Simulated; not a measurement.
Th$_{2}$N$_{2}$O: relax at fixed volume, PBE (computed with an electronic-structure code, plane waves, PAW)

Run with:

```bash
dft run input.yaml --threads 8 --pin off --max-ram 12288MiB --backend cpu --events-out ev --progress --plain --runs-dir out
```

Input file:

```yaml
crystal:
  lattice:
    - [3.9475399221, 0.0, 0.0]
    - [-1.9737699611, 3.418669855, 0.0]
    - [0.0, 0.0, 6.0057004618]
  atoms:
    - { symbol: "N", position: [0.3333333333, 0.6666666667, 0.6504442947] }
    - { symbol: "N", position: [0.6666666667, 0.3333333333, 0.3495557053] }
    - { symbol: O, position: [0.0, 0.0, 0.0] }
    - { symbol: Th, position: [0.3333333333, 0.6666666667, 0.2534375416] }
    - { symbol: Th, position: [0.6666666667, 0.3333333333, 0.7465624584] }
basis:
  ecutwfc: 420
  ecutrho_ratio: 4
kpoints:
  mp_grid: { grid: [6, 6, 4] }
hamiltonian:
  xc: pbe
scf:
  occupations: { method: gaussian, width: 0.05 }
output:
  forces: true
  stress: true
  eigenvalues: true
relax:
  f_tol: 0.01
  max_steps: 40
  cell: { stress_tol: 0.1, fix: [volume] }
```

Question: What does this run give?

Answer: gap on the mesh 1.98 eV; pressure -0.1 GPa; final cell a = 3.951 Å, b = 3.951 Å, c = 5.994 Å, α = 90.00°, β = 90.00°, γ = 120.00°.

Output (shortened):

```
Engine: dft, aarch64-unknown-linux-gnu
Crystal: 5 atoms, lattice volume = 81.049 Å³
Basis set: ecut = 420 eV, 1569 PW (Γ), exchange–correlation on 54×54×90 points (8 copies of the dense FFT grid, shifted against one another)
Bands: 25, of which v1, the nominal top of the filled ones, is band 20 counted from 1 (19 counted from 0)
Symmetry: 12 space group operations
Space group: P-3m1 (ITA 164), of the structure as read, at distance tolerance 4.3e-5 Å
k-points: 24 of 144
Initial wavefunctions: pseudopotential atomic-orbital guess
Functional: x = pbe(κ = 0.804, μ = 0.2195149727645171), c = pbe(β = 0.06672455060314922)
[…]
  atom   2  N      0.00000000    -0.00000000     0.00398335
  atom   3  O      0.00000000     0.00000000     0.00000000
  atom   4  Th     0.00000000    -0.00000000    -0.00259163
  atom   5  Th    -0.00000000     0.00000000     0.00259163
--- Stress (GPa, compression-positive) ---
       -0.109685      -0.000000       0.000000
        0.000000      -0.109685      -0.000000
        0.000000      -0.000000      -0.163344
  P = ⅓ Tr σ = -0.1276 GPa (-1.276 kbar)
--- Relaxed structure (4 steps of the walk, 3 accepted, 1 SCFs on fresh bases) ---
  F+E_penalty+E_count = -27811.57978583 eV   max|allowed force component| = 3.983e-3 eV/Å   (the final SCF, on the basis selected at the relaxed cell)
  cell:  # Å, volume = 81.0489 Å³
    - [3.9513135345918, 2.8895142529240727e-11, 1.2082646734180025e-19]
    - [-1.975656767320924, 3.4219378992593334, -1.2082646734077866e-19]
    - [1.8382273138063229e-19, -1.0613010344219336e-19, 5.994234723089702]
  atoms:
    - { symbol: N, position: [0.3333333333333333, 0.6666666666666666, 0.65108347904407] }
    - { symbol: N, position: [0.6666666666666667, 0.33333333333333326, 0.34891652095593] }
    - { symbol: O, position: [3.346580319992589e-35, 3.7557101174235753e-35, -2.5355901420714795e-70] }
    - { symbol: Th, position: [0.3333333333333333, 0.6666666666666666, 0.2533865985468055] }
    - { symbol: Th, position: [0.6666666666666667, 0.33333333333333326, 0.7466134014531944] }
```

Time: 2.8 s on 8 threads of Arm Neoverse V2, with other jobs on the host, peak memory 0.49 GiB.

Caveats: its cell was relaxed in this study with PBE, without a dispersion term; spin–orbit coupling is left out; the structure was taken from the Materials Project database, whose cells are computed, and wasn't matched to a measured crystal.
